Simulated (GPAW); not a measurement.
Wanted: an ASE script for a GPAW 26.7.0 run.

- Task: equation of state
- Functional: PBE
- Potentials or basis: GPAW PAW data sets (gpaw-data 1.2.1)
- Cutoff: 800 eV
- Basis: pw
- k mesh: 8 × 8 × 8
- Occupations: fermi-dirac, width 0.05 eV
- Spin: collinear spin, ferromagnetic start
- Starting moments: [7.0, 0.0] μB
- Maxiter: 150
- Eos scales: [0.94, 0.96, 0.98, 1.0, 1.02, 1.04, 1.06]

The structure of EuS lies in POSCAR:

```
EuS
1.0
    0.0000000000      2.9785000000      2.9785000000
    2.9785000000      0.0000000000      2.9785000000
    2.9785000000      2.9785000000      0.0000000000
Eu S
1 1
Direct
    0.0000000000      0.0000000000      0.0000000000
    0.5000000000      0.5000000000      0.5000000000
```

One way to write it, as run:

run.py

```python
from ase.eos import EquationOfState
from ase.io import Trajectory, read
from ase.units import GPa
from gpaw import GPAW, PW

atoms = read('POSCAR')
atoms.set_initial_magnetic_moments([7.0, 0.0])

traj = Trajectory('eos.traj', 'w')
volumes, energies = [], []
for x in [0.94, 0.96, 0.98, 1.0, 1.02, 1.04, 1.06]:
    a = atoms.copy()
    a.set_cell(atoms.cell * x**(1 / 3), scale_atoms=True)
    calc = GPAW(mode=PW(800),
                xc='PBE',
                kpts={'size': (8, 8, 8), 'gamma': True},
                occupations={'name': 'fermi-dirac', 'width': 0.05},
                nbands=25,
                convergence={'density': 1e-05, 'energy': 1e-05},
                maxiter=150,
                txt=f'eos-{x:.2f}.txt')
    a.calc = calc
    energies.append(a.get_potential_energy(force_consistent=True))
    volumes.append(a.get_volume())
    p = -a.get_stress()[:3].mean() / GPa
    calc.write(f'eos-{x:.2f}.gpw')
    traj.write(a)
    print(f'{x:.2f} {volumes[-1]:10.4f} A^3 {energies[-1]:14.6f} eV {p:9.3f} GPa', flush=True)

v0, e0, B = EquationOfState(volumes, energies, eos='birchmurnaghan').fit()
print(f'V0 = {v0:.4f} A^3, E0 = {e0:.6f} eV, B0 = {B / GPa:.2f} GPa')
```

Potentials or basis: GPAW PAW data sets (gpaw-data 1.2.1), pw.

Run with:

```bash
$ OMP_NUM_THREADS=1 python run.py
```

It gave:

```
Equilibrium volume                      : 25.13 Å³/atom
Bulk modulus                            : 52 GPa
Pressure derivative of the bulk modulus : 4.2
```

Caveat: one-centre terms of the f shell are cut off; without U or exact exchange the f levels are misplaced, which can close gaps and shift moments and volumes.

Wall time 14 min on 1 thread of Arm Neoverse V1, with other jobs on the host, peak memory 0.58 GiB.
